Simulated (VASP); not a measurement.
VH, 2 atoms in the cell. Symmetry: Fm-3m, No. 225, cubic system. The conventional cell has a = 3.940 Å, b = 3.940 Å, c = 3.940 Å, α = 90.00°, β = 90.00°, γ = 90.00°. V (site symmetry m-3m) is surrounded by 6 H at 1.97 Å. Around H (site symmetry m-3m) lie 6 V at 1.97 Å. The cell comes from a database or a generator and needn't be the stable form of this composition. The cell isn't the ideal one: Ti -> V on all its sites, cell and atoms relaxed.

* Program: VASP 6.6.1
* Task: single point
* Functional: PBE
* Potentials or basis: VASP PAW PBE potentials, release 64 (V_sv, H)
* Cutoff: 520 eV
* k mesh: 8 × 8 × 8
* Occupations: gaussian, width 0.1 eV
* Spin: no spin polarisation
* Dipole correction: no
* Further INCAR settings: ALGO = Normal; EDIFF = 1e-07; NBANDS = 14

Potentials or basis: VASP PAW PBE potentials, release 64 (V_sv, H).

Run with:

```console
$ cat potpaw_PBE.64/V_sv/POTCAR potpaw_PBE.64/H/POTCAR > POTCAR
$ mpirun -np 1 vasp_std > vasp.out
```

Hardware: 1 thread of Intel(R) Xeon(R) Platinum 8488C (Sapphire Rapids), on a shared host.

Q: Estimate the wall time of this run.

A: Wall time 12 s on 1 thread of Intel(R) Xeon(R) Platinum 8488C (Sapphire Rapids), on a shared host, peak memory 0.13 GiB. Counts: scf iterations 13, k points 29.
